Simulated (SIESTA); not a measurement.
Crystal: WO3.

```xyz
12
Lattice="7.2980 0.0000 0.0000 -3.6490 6.3203 0.0000 0.0000 0.0000 3.8990" Properties=species:S:1:pos:R:3 pbc="T T T"
W    -1.8245    3.1601    0.0000
W     1.8245    3.1601    0.0000
W     3.6490    0.0000    0.0000
O     2.3208    1.3399    0.0000
O    -1.3282    4.9804    0.0000
O     3.6490    3.6405    0.0000
O     1.3282    4.9804    0.0000
O     4.9772    1.3399    0.0000
O     0.0000    2.6798    0.0000
O    -1.8245    3.1601    1.9495
O     1.8245    3.1601    1.9495
O     3.6490    0.0000    1.9495
```

Base run:

* Program: SIESTA 5.4.2
* Functional: PBEsol
* Potentials or basis: PseudoDojo 0.4 standard (PBEsol files)
* Basis: DZP (energy shift 0.003 Ry; two zetas on semicore shells)
* Grid cutoff: 800 Ry
* Energy shift: 0.003 Ry
* k mesh: 3 × 3 × 5
* Occupations: fermi-dirac, width 0.05 eV
* Spin: no spin polarisation

Its results: band gap on the k mesh 0.38 eV, indirect (least direct gap 1.02 eV); pressure 6.0 GPa; largest force 0.301 eV/Å.

Question: The run is repeated on the same cell with these changes: functional from PBEsol to LDA; potentials or basis from PseudoDojo 0.4 standard (PBEsol files) to PseudoDojo 0.4 standard (LDA files). What comes out?

Answer: Band gap on the k mesh 0.34 eV, indirect (least direct gap 1.00 eV); pressure 1.1 GPa; largest force 0.052 eV/Å.

Caveats: short orbitals over semicore shells can move pressures by several GPa; spin-orbit coupling is left out, which moves the levels of the heavy elements; an odd mesh through Γ misses points on the zone boundary, where band edges often lie; the basis of atomic orbitals isn't converged, which shifts pressures, moduli and gaps.

Wall-clock times with 12 atoms in the input: LDA single point, 70 s; PBEsol single point, 76 s. They ran on one thread of Intel Xeon 6975P-C (Granite Rapids). Launch command of the longer: `siesta WO3.fdf > WO3.out 2>&1`. This isn't a like-for-like benchmark. The hosts were shared with other jobs.
